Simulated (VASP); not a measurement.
Write the native input for VASP 6.6.1 that does the following.

```
Task                   : single point
Functional             : PBE
Potentials or basis    : VASP PAW PBE potentials, release 64 (In_d, As)
Cutoff                 : 520 eV
k mesh                 : 7 × 7 × 4
Occupations            : gaussian, width 0.013 eV
Spin                   : no spin polarisation
Further INCAR settings : ALGO = Fast; EDIFF = 1e-07
```

The structure of InAs lies in POSCAR:

```
InAs
1.0
    4.3113997005      0.0000000000      0.0000000000
   -2.1556998503      3.7337816665      0.0000000000
    0.0000000000      0.0000000000      7.0887855800
In As
2 2
Direct
    0.3333333333      0.6666666667      0.0005881400
    0.6666666667      0.3333333333      0.5005881400
    0.3333333333      0.6666666667      0.3749118600
    0.6666666667      0.3333333333      0.8749118600
```

Measurements of this composition are mostly on another form, of space group No. 216.

One way to write it, as run:

INCAR

```
PREC = Accurate
ENCUT = 520
EDIFF = 1E-7
ISMEAR = 0
SIGMA = 0.013000000000000001
LREAL = F
LASPH = T
NELM = 80
ALGO = Fast
ISIF = 2
LWAVE = F
LCHARG = F
GGA = PE
```

KPOINTS

```
regular mesh
0
Gamma
  7 7 4
```

Potentials or basis: VASP PAW PBE potentials, release 64 (In_d, As).

Launch:

```sh
$ cat potpaw_PBE.64/In_d/POTCAR potpaw_PBE.64/As/POTCAR > POTCAR
$ mpirun -np 1 vasp_std > vasp.out
```

It gave:

The pressure is 2.0 GPa. The largest force is 0.010 eV/Å and the band gap on the k mesh is none (metal or under the smearing width).

Caveat: this crystal is a semiconductor, whose small gap the functional closes, so the metal is an error of the method.

Run time: 64 s on 1 thread of Intel(R) Xeon(R) Platinum 8488C (Sapphire Rapids), with other jobs on the host, peak memory 0.24 GiB.
